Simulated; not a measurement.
Working through a scan of the energy under strain of GaAs, space group P6_3mc

Computed with the Python package of the program (0.2.0).

Run as a notebook:

```python
from dataclasses import dataclass

import dft as az
import numpy as np
from tabulate import tabulate
```

```python
@dataclass(frozen=True)
class Settings:
    functional: str = "PBE"
    tolerance: float = 1e-09
    filling: str = "fermi_dirac"
    sigma: float = 0.02
    ecut: int = 520
    mesh: tuple[int, ...] = (6, 6, 4)
```

```python
opts = Settings()
```

```python
vectors0 = np.array([
    [3.99359044, 0.0, 0.0],
    [-1.99679522, 3.45855078, 0.0],
    [0.0, 0.0, 6.58610919],
])
sites = [
    ("Ga", (1 / 3, 2 / 3, 0.9999841)),
    ("Ga", (2 / 3, 1 / 3, 0.4999841)),
    ("As", (1 / 3, 2 / 3, 0.3740159)),
    ("As", (2 / 3, 1 / 3, 0.8740159)),
]
```

```python
def crystal_on(cell):
    crystal = az.Crystal(lattice=az.Lattice.of(cell))
    for symbol, position in sites:
        crystal = crystal.atom(symbol, position)
    return crystal
```

```python
# clamped ions: the fractional positions stay as typed
values = np.linspace(-0.02, 0.02, 7)
energies = []
for d in values:
    strain = np.diag([d, d, (1 + d) ** -2 - 1])
    cell = vectors0 @ (np.eye(3) + strain)
    calculation = (
        crystal_on(cell).calculation()
        .functional(opts.functional)
        .scf(tolerance=opts.tolerance)
        .occupations(opts.filling, width=opts.sigma)
        .basis(opts.ecut)
        .kpoints(*opts.mesh)
        .stress()
    )
    data = calculation.run().report
    energies.append(data["free_energy_ev"] / len(sites))
    s = data["stress_gpa"]
    print(f"d = {d:+.4f}  stress xx yy zz xy (GPa, compression positive): {s[0][0]:8.3f} {s[1][1]:8.3f} {s[2][2]:8.3f} {s[0][1]:8.3f}")
energies = np.array(energies)
```

    DeckWarning: output.stress: scf.convergence.dr2_threshold = 1e-9 eV is looser than the 4e-10 eV advised for a printed stress (1e-10 eV for each atom of the cell: 4). What an SCF threshold leaves in a [...]
    d = -0.0200  stress xx yy zz xy (GPa, compression positive):    6.300    6.300   -2.982   -0.000
    d = -0.0133  stress xx yy zz xy (GPa, compression positive):    5.100    5.100   -1.338    0.000
    d = -0.0067  stress xx yy zz xy (GPa, compression positive):    3.945    3.945    0.511    0.000
    d = +0.0000  stress xx yy zz xy (GPa, compression positive):    2.836    2.836    2.574    0.000
    d = +0.0067  stress xx yy zz xy (GPa, compression positive):    1.773    1.773    4.855    0.000
    d = +0.0133  stress xx yy zz xy (GPa, compression positive):    0.757    0.757    7.361    0.000
    d = +0.0200  stress xx yy zz xy (GPa, compression positive):   -0.210   -0.210   10.096   -0.000

```python
print(tabulate(zip(values, 1000 * (energies - energies.min())), headers=["strain", "dE (meV/atom)"], floatfmt=".3f"))
curvature = 2 * np.polyfit(values, energies, 3)[1]
volume = abs(np.linalg.det(vectors0)) / len(sites)
print(f"d2E/dd2 over the volume: {curvature / volume * 160.21766:.1f} GPa")
```

      strain    dE (meV/atom)
    --------  ---------------
      -0.020           28.162
      -0.013           13.006
      -0.007            3.539
       0.000            0.000
       0.007            2.630
       0.013           11.673
       0.020           27.380
    d2E/dd2 over the volume: 978.3 GPa

Against the unstrained cell the energy per atom changes by +28.16 meV at one end of the scan and +27.38 meV at the other, and its second derivative over the volume is 978.3 GPa.

What to keep in mind:
- The curvature belongs to this strain pattern and to the cell's stress; it equals a single elastic constant only for simple patterns.
- The structure comes from a database of computed cells and needn't be a stable or known phase.
- Warnings are shown shortened and without file and line.
- The ions keep their fractional positions (clamped ions).
- The whole script took 49 s on 1 thread of Arm Neoverse V2 (shared host), peak memory 0.43 GiB.
